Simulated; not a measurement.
Single run: CeC₂

Launch command:

```bash
dft run input.yaml --threads 1 --pin off --max-ram 2560MiB --backend cpu --events-out ev --progress --plain --runs-dir out
```

input.yaml:

```yaml
crystal:
  lattice:
    - [0.0, 3.937727, 0.0]
    - [3.937727, 0.0, 0.0]
    - [1.968864, 1.968864, -3.290924]
  atoms:
    - { symbol: Ce, position: [0.0, 0.0, 0.0] }
    - { symbol: C, position: [0.4011, 0.4011, 0.1978] }
    - { symbol: C, position: [0.5989, 0.5989, 0.8022] }
  symmetry: { tolerance: 0.0003 }
kpoints:
  mp_grid: { grid: [6, 6, 6], shift: [0, 0, 0] }
magnetization:
  spin_polarized: false
scf:
  occupations: { method: fermi_dirac }
  max_iter: 50
hamiltonian:
  pseudopotentials: { kind: paw }
  xc: pbe
  hubbard: { sites: [{ species: Ce, l: f, u_eff: 20.0 }] }
basis:
  ecutwfc: 420
output:
  forces: true
  stress: true
  eigenvalues: true
```

Origin of the cell: a database entry, scaled a little.

The smearing width isn't typed, so it takes its default of 0.1 eV.

Output (shortened):

```
Ce: projections on atomic orbitals take those of the free atom [Kr 4d10] 4f1 5s2 5p6 5d1 6s2, of charge +0.00 (hamiltonian.pseudopotentials.projection_atoms); the dataset's partial waves leav […]
C: projections on atomic orbitals take those of the free atom [He] 2s2 2p2, of charge +0.00 (hamiltonian.pseudopotentials.projection_atoms); the dataset's partial waves leave at most 3.7e-9 o […]
band count auto-derived: 20, from the close of a first SCF at 14 (N_el = 20.0; filled up to band 10; 14 by the electrons, moments and atoms)
Pseudopotentials: kind: paw
Pseudopotential: Ce, paw, valence charge 12, recommended cutoff 420 eV (normal), Ce.paw
Pseudopotential: C, paw, valence charge 4, recommended cutoff 420 eV (normal), C.paw
Functional definition: PBE
  exchange = pbe_x(kappa = kappa, mu = beta*pi^2/3)
  correlation = pbe_c(beta = beta)
Crystal: 3 atoms, lattice volume = 51.028 Å³
Basis set: ecut = 420 eV, 1007 PW (Γ), exchange–correlation on 54×54×60 points (8 copies of the dense FFT grid, shifted against one another)
Bands: 14, of which v1, the nominal top of the filled ones, is band 10 counted from 1 (9 counted from 0)
[… 7 lines left out …]
Initial density: superposition of atomic densities (chi_scale 0.1, normalization cell, long waves kept (reshape's long-wave potential 0.00 eV rms))
Functional: x = pbe(κ = 0.804, μ = 0.219515), c = pbe(β = 0.066725)
SCF iter   1: F=—  HF=-7080.989222 eV  Δρ=2.09e-1  dr2=1.95e1
SCF iter   2: F=—  HF=-7075.010881 eV  Δρ=1.10e-1  dr2=4.06e0
SCF iter   3: F=—  HF=-7073.196972 eV  Δρ=1.69e-2  dr2=4.67e-2  defer=20
SCF iter   4: F=—  HF=-7073.223292 eV  Δρ=4.97e-3  dr2=5.62e-3  defer=17
SCF iter   5: F=—  HF=-7073.223489 eV  Δρ=6.90e-4  dr2=1.98e-4  defer=12
SCF iter   6: F=—  HF=-7073.223540 eV  Δρ=1.79e-4  dr2=2.70e-5  defer=6
SCF iter   7: F=—  HF=-7073.223535 eV  Δρ=4.52e-5  dr2=1.34e-6  defer=2
SCF iter   8: F=-7073.223535 eV  HF=-7073.223535 eV  Δρ=1.09e-5  dr2=7.78e-8
SCF 2 converged in 2 iterations: F = -7073.223535 eV  dr2 = 4.15e-8
SCF converged after 10 iterations (8 of them on 14 bands)
Free energy (F): -7073.223535 eV
Harris-Foulkes:  -7073.223535 eV  (|F-HF|=8.85e-9)
Internal energy: -7073.185995 eV  (E = F + TS)
E sigma→0 (E₀):  -7073.204765 eV
Entropy (-TS):   -0.037540 eV (-12.513 meV/atom)
Fermi energy:    11.397736 eV
[… 17 lines left out …]
--- Forces (eV/Å), atoms counted from 1 ---
  atom   1  Ce     0.000000    -0.000000     0.000000
  atom   2  C      0.000000     0.000000    -1.030353
  atom   3  C     -0.000000    -0.000000     1.030353
  max |Σ_I F_I| component: 0.00e0 eV/Å
--- Stress (GPa, compression-positive) ---
      -13.200486       0.000000      -0.000000
        0.000000     -13.200486      -0.000000
       -0.000000      -0.000000     -12.377932
  P = ⅓ Tr σ = -12.9263 GPa (-129.263 kbar)
Occupation matrices written to <dir>
```

**Question.** What is wrong with this input?

**Answer.** It holds an enormous U: `hamiltonian.hubbard` typed as { sites: [{ species: Ce, l: f, u_eff: 20.0 }] }. The calculation finished and met its thresholds. Its numbers aren't properties of the system.

Time: 7 s of wall time on 1 CPU thread(s) of a shared host, from the program's own first density.
